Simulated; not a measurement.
# YN (Fm-3m): a series of runs

The runs below take YN through band structure, with LDA, PBE, PBEsol.

Everything below comes from runs of the program. Logs are shortened: lines on timing, memory, paths and dates and some standing lists are left out, and cuts for length are marked.

### 1 The crystal as given

It takes space group Fm-3m (No. 225, cubic). Conventional cell: a = 4.877 Å, b = 4.877 Å, c = 4.877 Å, α = 90.00°, β = 90.00°, γ = 90.00°. Y (site symmetry m-3m) is surrounded by 6 N at 2.44 Å. N (site symmetry m-3m) has 6 Y at 2.44 Å as nearest neighbours.

### 2 Band structure, LDA

input.yaml

```yaml
crystal:
  lattice:
    - [0.0, 2.4385, 2.4385]
    - [2.4385, 0.0, 2.4385]
    - [2.4385, 2.4385, 0.0]
  atoms:
    - { symbol: "Y", position: [0.0, 0.0, 0.0] }
    - { symbol: "N", position: [0.5, 0.5, 0.5] }
hamiltonian:
  xc: lda
  pseudopotentials: { kind: paw }
kpoints:
  mp_grid: { grid: [9, 9, 9] }
  band_path:
    path:
      - [[0.0, 0.0, 0.0], [0.5, 0.0, 0.5], [0.5, 0.25, 0.75], [0.375, 0.375, 0.75], [0.0, 0.0, 0.0], [0.5, 0.5, 0.5], [0.625, 0.25, 0.625], [0.5, 0.25, 0.75], [0.5, 0.5, 0.5], [0.375, 0.375, 0.75]]
      - [[0.625, 0.25, 0.625], [0.5, 0.0, 0.5]]
    npoints: 14
scf:
  occupations: { method: fermi_dirac, width: 0.05 }
  n_extra_bands: 6
output:
  forces: true
  stress: true
  eigenvalues: true
  fatbands: true
  write_density: true
  write_potential: true
  elf: true
  volumetric_format: npy
```

Potentials or basis: built-in PAW.

Run with:

```console
$ dft run input.yaml --threads 2 --pin off --max-ram 5632MiB --backend cpu --events-out ev --progress --plain --runs-dir out
```

Standard output:

```text
Warning: RAYON_NUM_THREADS=2 ignored (pool sized by the plan → 2); use --threads N
scf.n_extra_bands = 6 over 8 filled bands (N_el = 16.0): the run solves 14 bands
Engine: dft, x86_64-unknown-linux-gnu
Pseudopotentials: kind: paw
Pseudopotential: Y, paw, valence charge 11, recommended cutoff 420 eV (normal), Y.paw
Pseudopotential: N, paw, valence charge 5, recommended cutoff 420 eV (normal), N.paw
Functional definition: SPW92
  exchange = slater_x
  correlation = pw_c
Crystal: 2 atoms, lattice volume = 29.000 Å³
Basis set: ecut = 420 eV, 537 PW (Γ)
Bands: 14, of which v1, the nominal top of the filled ones, is band 8 counted from 1 (7 counted from 0)
Symmetry: 48 space group operations
Space group: Fm-3m (ITA 225), of the structure as read, at distance tolerance 3.1e-5 Å
k-points: 35 of 729
Non-local potential: Y, projectors of the file, l = 0: 3, l = 1: 2, l = 2: 2, l = 3: 1
Non-local potential: N, projectors of the file, l = 0: 2, l = 1: 2, l = 2: 1
PAW form: soft (Blöchl's): semilocal exchange-correlation on the pseudo side does not see the compensation charge
PAW frozen core: Y, regenerated for the run's functional, and the local potential with it (the file was generated under x = pbe(κ = 0.804, μ = 0.2195149727645171), c = pbe(β = 0.06672455060314922))
PAW frozen core: N, regenerated for the run's functional, and the local potential with it (the file was generated under x = pbe(κ = 0.804, μ = 0.2195149727645171), c = pbe(β = 0.06672455060314922))
PAW one-centre angular grid: Y, 590 points (default); XC on 64 Gauss nodes
PAW one-centre angular grid: N, 110 points (default); XC on 64 Gauss nodes
Initial density: superposition of atomic densities (neutral atoms: chi_scale 0, normalization atom), corrected by the library's trained network
Initial wavefunctions: pseudopotential atomic-orbital guess
Functional: x = slater, c = lda
SCF iter   1: F=—  HF=-4123.233475 eV  |F-HF|=—  |Δ(HF+E_count)|=         —  Δρ=1.27e-2  dr2=5.54e-2  ethr=1.77e-3  ⟨swp⟩=5.4  Hψ=2480  notcnv=0  defer=4
preconditioner: auto → none  [insulator: Δε(μ)=0.220 eV  Ē_g=18.155 eV  σ=0.050 eV  W_gap=0.58  n_scr=8 (ndim 8)  ℏωp=25.8 eV  f_vac=0.000  D(μ)=0.12/eV (n_scr^D=0)  ε∞_Penn≈3.0]
SCF iter   2: F=—  HF=-4123.224338 eV  |F-HF|=—  |Δ(HF+E_count)|=   9.14e-3  Δρ=5.09e-3  dr2=9.44e-3  ethr=3.46e-4  ⟨swp⟩=1.0  Hψ=770  notcnv=0  defer=26
SCF iter   3: F=—  HF=-4123.222459 eV  |F-HF|=—  |Δ(HF+E_count)|=   1.88e-3  Δρ=7.11e-4  dr2=1.21e-4  ethr=5.90e-5  ⟨swp⟩=2.0  Hψ=500  notcnv=0  defer=36
SCF iter   4: F=—  HF=-4123.222431 eV  |F-HF|=—  |Δ(HF+E_count)|=   2.75e-5  Δρ=1.51e-4  dr2=6.80e-6  ethr=7.54e-7  ⟨swp⟩=2.0  Hψ=525  notcnv=0  defer=36
SCF iter   5: F=—  HF=-4123.222432 eV  |F-HF|=—  |Δ(HF+E_count)|=   7.38e-7  Δρ=1.61e-5  dr2=8.14e-8  ethr=4.25e-8  ⟨swp⟩=2.4  Hψ=606  notcnv=0  defer=36
SCF iter   6: F=-4123.222432 eV  HF=-4123.222432 eV  |F-HF|=4.09e-11  |Δ(HF+E_count)|=   1.05e-8  Δρ=9.66e-7  dr2=8.68e-11  ethr=5.09e-10  ⟨swp⟩=9.2  Hψ=2767  notcnv=0
SCF 1 converged in 6 iterations: F = -4123.222432 eV  dr2 = 8.68e-11
NSCF: frozen V_eff on 142 k-points
SCF converged after 6 iterations
Free energy (F): -4123.222432 eV
Harris-Foulkes:  -4123.222432 eV  (|F-HF|=4.09e-11)
Internal energy: -4123.221837 eV  (E = F + TS)
E sigma→0 (E₀):  -4123.222134 eV
Entropy (-TS):   -0.000595 eV (-0.297 meV/atom)
Fermi energy:    11.792838 eV
--- Per-component energies (eV) ---
  E_band       = -52.054548
  E_kinetic    = 436.864031
  E_local      = -604.896097  (includes V_loc(G=0)·N_el)
  E_nonlocal   = 100.119412
  E_hartree    = 184.481120
  E_xc         = -233.092284
  E_vxc        = -277.031828  (∫ρ·V_xc dr)
  E_paw        = -2841.937439  (= ΣΔE_a)
  E_vpaw       = -76.072341  (= ΣTr[D̂ρ^β])
  E_aug_tail   = 0.000089  (compensation charges beyond the density's cutoff)
  E_ewald      = -1165.170300
  E_core_change = 0.409630  (= ΣΔE_core)
  E_smearing   = -0.000595  (= −TS)
  E_closure    = 0.000000  (closes the sum)
  Σ components = -4123.222432   (vs F -4123.222432, Δ=0.00e0)
--- Forces (eV/Å), atoms counted from 1 ---
  atom   1  Y     -0.00000000     0.00000000    -0.00000000
  atom   2  N      0.00000000    -0.00000000    -0.00000000
  max |Σ_I F_I| component: 1.70e-29 eV/Å
--- Stress (GPa, compression-positive) ---
       -5.969690      -0.000000      -0.000000
        0.000000      -5.969690      -0.000000
        0.000000      -0.000000      -5.969690
  P = ⅓ Tr σ = -5.9697 GPa (-59.697 kbar)
--- Band table (eV; the first three rows and the last of 35) ---
  k-point 0: bands = ["-28.8592", "-8.5463", "-8.5463", "-8.5463", "-0.9655", "11.7384", "11.7384", "11.7384", "14.8121", "14.8121", "14.8121", "15.9494", "16.8583", "16.8583"]
  k-point 1: bands = ["-28.8445", "-8.7054", "-8.5567", "-8.5567", "-0.7436", "10.9833", "11.3201", "11.3201", "14.9117", "15.1180", "15.1180", "16.6383", "17.4829", "17.4829"]
  k-point 2: bands = ["-28.8072", "-9.0787", "-8.5830", "-8.5830", "-0.1985", "9.6136", "10.5310", "10.5310", "15.2209", "15.9177", "15.9177", "17.9916", "18.9141", "18.9141"]
  k-point 34: bands = ["-28.6941", "-9.2670", "-9.1117", "-8.9196", "0.0212", "9.4503", "10.1306", "10.2270", "15.1839", "16.3507", "19.1819", "19.5493", "20.7352", "23.9481"]
```

fatbands.tsv:

```text
# ik	k_distance	band	e_minus_ef	y0_l0_4S	y0_l0_5S	y0_l1_4P	y0_l2_4D	n1_l0_2S	n1_l1_2P
# fermi_ev = 11.792838
# lock_threshold_ev = 1e-12
# [0, 0, 0] at k_distance = 0.000000
# [0.5, 0, 0.5] at k_distance = 1.288330
# [0.5, 0.25, 0.75] at k_distance = 1.932495
# [0.375, 0.375, 0.75] at k_distance = 2.387988
# [0, 0, 0] at k_distance = 3.754469
# [0.5, 0.5, 0.5] at k_distance = 4.870195
# [0.625, 0.25, 0.625] at k_distance = 5.659133
# [0.5, 0.25, 0.75] at k_distance = 6.114626
# [0.5, 0.5, 0.5] at k_distance = 7.025613
# [0.375, 0.375, 0.75] at k_distance = 7.814551
# [0.625, 0.25, 0.625] at k_distance = 7.814551
# [0.5, 0, 0.5] at k_distance = 8.270044
# jumps = 127
# n_points = 142
0	0.000000	0	-40.652008	0.921281	0.077921	0.000000	0.000000	0.000784	0.000000
0	0.000000	1	-20.339129	0.000000	0.000000	0.989323	0.000000	0.000000	0.010597
0	0.000000	2	-20.339129	0.000000	0.000000	0.989323	0.000000	0.000000	0.010597
0	0.000000	3	-20.339129	0.000000	0.000000	0.989323	0.000000	0.000000	0.010597
0	0.000000	4	-12.758298	0.043494	0.413411	0.000000	0.000000	0.542538	0.000000
0	0.000000	5	-0.054449	0.000000	0.000000	0.010457	0.000000	0.000000	0.971656
[... 1981 lines left out ...]
141	8.270044	12	7.912522	0.000000	0.000000	0.000000	0.998032	0.000000	0.000000
141	8.270044	13	10.171268	0.000000	0.000000	0.001428	0.000000	0.000000	0.043991
```

Run time: 1.6 s. Hardware: 2 threads of Intel Xeon Platinum 8259CL at 2.50GHz (Skylake/Cascade Lake), shared host; peak memory 0.36 GiB.

Results:

* Free energy: -4123.2224 eV
* Pressure: -6.0 GPa
* Band gap on the k mesh: 0.15 eV, indirect (least direct gap 0.55 eV)
* Band gap along the path: 0.09 eV, indirect (least direct gap 0.47 eV)

Levels at the corners of the path, in eV from the valence-band top:
| point | band 6 | band 7 | band 8 | band 9 | band 10 | band 11 |
| --- | --- | --- | --- | --- | --- | --- |
| Γ | 0.00 | 0.00 | 0.00 | 3.07 | 3.07 | 3.07 |
| X | -1.48 | -0.38 | -0.38 | 0.09 | 6.90 | 7.34 |
| W | -2.18 | -1.55 | -1.55 | 3.96 | 3.96 | 7.41 |
| K | -2.22 | -1.58 | -1.32 | 2.40 | 6.25 | 7.06 |
| Γ | 0.00 | 0.00 | 0.00 | 3.07 | 3.07 | 3.07 |
| L | -4.14 | -2.29 | -2.29 | 5.69 | 6.38 | 6.38 |
| U | -2.22 | -1.58 | -1.32 | 2.40 | 6.25 | 7.06 |
| W | -2.18 | -1.55 | -1.55 | 3.96 | 3.96 | 7.41 |
| L | -4.14 | -2.29 | -2.29 | 5.69 | 6.38 | 6.38 |
| K | -2.22 | -1.58 | -1.32 | 2.40 | 6.25 | 7.06 |
| U | -2.22 | -1.58 | -1.32 | 2.40 | 6.25 | 7.06 |
| X | -1.48 | -0.38 | -0.38 | 0.09 | 6.90 | 7.34 |

Caveat: the k mesh misses the band edges, so the gap on the mesh is wider than the one along the path; the pressure holds a Pulay correction of +0.4 GPa for the finite cutoff; the PAW data sets come from PBE, with cores solved anew for the run's functional, which leaves a small shift of forces and pressure.

### 3 Band structure, PBE

input.yaml, as its differences from that of step 2:

```diff
@@ -9,3 +9,3 @@
 hamiltonian:
-  xc: lda
+  xc: pbe
   pseudopotentials: { kind: paw }
@@ -25,6 +25,2 @@
   eigenvalues: true
-  fatbands: true
-  write_density: true
-  write_potential: true
-  elf: true
-  volumetric_format: npy
+  fatbands: false
```

Potentials or basis: built-in PAW.

Run with:

```console
$ dft run input.yaml --threads 2 --pin off --max-ram 5632MiB --backend cpu --events-out ev --progress --plain --runs-dir out
```

Run time: 1.3 s. Hardware: 2 threads of Intel Xeon Platinum 8259CL at 2.50GHz (Skylake/Cascade Lake), shared host; peak memory 0.32 GiB.

It converged, with:

* Free energy: -4236.0753 eV
* Pressure: 3.0 GPa
* Band gap on the k mesh: 0.24 eV, indirect (least direct gap 0.64 eV)
* Band gap along the path: 0.18 eV, indirect (least direct gap 0.56 eV)

Levels at the corners of the path, in eV from the valence-band top:
```tsv
point	band 6	band 7	band 8	band 9	band 10	band 11
Γ	0.00	0.00	0.00	3.16	3.16	3.16
X	-1.48	-0.38	-0.38	0.18	6.91	7.30
W	-2.16	-1.54	-1.54	4.02	4.02	7.37
K	-2.19	-1.58	-1.32	2.46	6.30	7.10
Γ	0.00	0.00	0.00	3.16	3.16	3.16
L	-4.09	-2.27	-2.27	5.74	6.42	6.42
U	-2.19	-1.58	-1.32	2.46	6.30	7.10
W	-2.16	-1.54	-1.54	4.02	4.02	7.37
L	-4.09	-2.27	-2.27	5.74	6.42	6.42
K	-2.19	-1.58	-1.32	2.46	6.30	7.10
U	-2.19	-1.58	-1.32	2.46	6.30	7.10
X	-1.48	-0.38	-0.38	0.18	6.91	7.30
```

Caveat: the k mesh misses the band edges, so the gap on the mesh is wider than the one along the path. PBE gaps usually lie below the measured ones, often by a third to a half.

### 4 Band structure, PBEsol

input.yaml, as its differences from that of step 3:

```diff
@@ -9,3 +9,3 @@
 hamiltonian:
-  xc: pbe
+  xc: pbesol
   pseudopotentials: { kind: paw }
```

Run with:

```console
$ dft run input.yaml --threads 2 --pin off --max-ram 5632MiB --backend cpu --events-out ev --progress --plain --runs-dir out
```

Run time: 1.4 s. Hardware: 2 threads of Intel Xeon Platinum 8259CL at 2.50GHz (Skylake/Cascade Lake), shared host; peak memory 0.35 GiB.

It converged, with:

```yaml
Free_energy: -4177.2382 eV
Pressure: -2.1 GPa
Band_gap_on_the_k_mesh: 0.16 eV, indirect (least direct gap 0.56 eV)
Band_gap_along_the_path: 0.10 eV, indirect (least direct gap 0.49 eV)
```

Levels at the corners of the path, in eV from the valence-band top:
```csv
point,band 4,band 5,band 6,band 7,band 8,band 9,band 10,band 11,band 12,band 13
Γ,-20.30,-12.86,0.00,0.00,0.00,3.11,3.11,3.11,4.15,5.14
X,-20.64,-12.44,-1.50,-0.39,-0.39,0.10,6.92,7.31,8.01,8.01
W,-20.73,-11.92,-2.18,-1.56,-1.56,3.99,3.99,7.39,8.02,8.92
K,-20.55,-11.96,-2.23,-1.60,-1.33,2.41,6.28,7.11,7.81,8.77
Γ,-20.30,-12.86,0.00,0.00,0.00,3.11,3.11,3.11,4.15,5.14
L,-20.39,-11.04,-4.14,-2.29,-2.29,5.72,6.42,6.42,6.67,10.30
U,-20.55,-11.96,-2.23,-1.60,-1.33,2.41,6.28,7.11,7.81,8.77
W,-20.73,-11.92,-2.18,-1.56,-1.56,3.99,3.99,7.39,8.02,8.92
L,-20.39,-11.04,-4.14,-2.29,-2.29,5.72,6.42,6.42,6.67,10.30
K,-20.55,-11.96,-2.23,-1.60,-1.33,2.41,6.28,7.11,7.81,8.77
U,-20.55,-11.96,-2.23,-1.60,-1.33,2.41,6.28,7.11,7.81,8.77
X,-20.64,-12.44,-1.50,-0.39,-0.39,0.10,6.92,7.31,8.01,8.01
```

Caveat: the k mesh misses the band edges, so the gap on the mesh is wider than the one along the path; the pressure holds a Pulay correction of +0.3 GPa for the finite cutoff; the PAW data sets come from PBE, with cores solved anew for the run's functional, which leaves a small shift of forces and pressure. PBEsol gaps usually lie below the measured ones, often by a third to a half.

### 5 Summary

```csv
level,gap on the mesh (eV),pressure (GPa)
LDA,0.15,-6.0
PBE,0.24,3.0
PBEsol,0.16,-2.1
```

Alike in all rows: task band structure; potentials or basis built-in PAW; no spin polarisation; cell as given; k mesh 9 × 9 × 9; cutoff (eV) 420; smearing fermi-dirac 0.05 eV.

On the cell as given the gap runs from 0.09 eV (LDA) to 0.18 eV (PBE). The pressure there spans -6.0 GPa (LDA) to 3.0 GPa (PBE); a positive pressure means that this level wants a larger cell, a negative one a smaller.

Caveats: the k mesh misses the band edges, so the gap on the mesh is wider than the one along the path; the PAW data sets come from PBE, with cores solved anew for the run's functional, which leaves a small shift of forces and pressure (some runs).

Absolute energies hang on the potentials; compare differences alone.
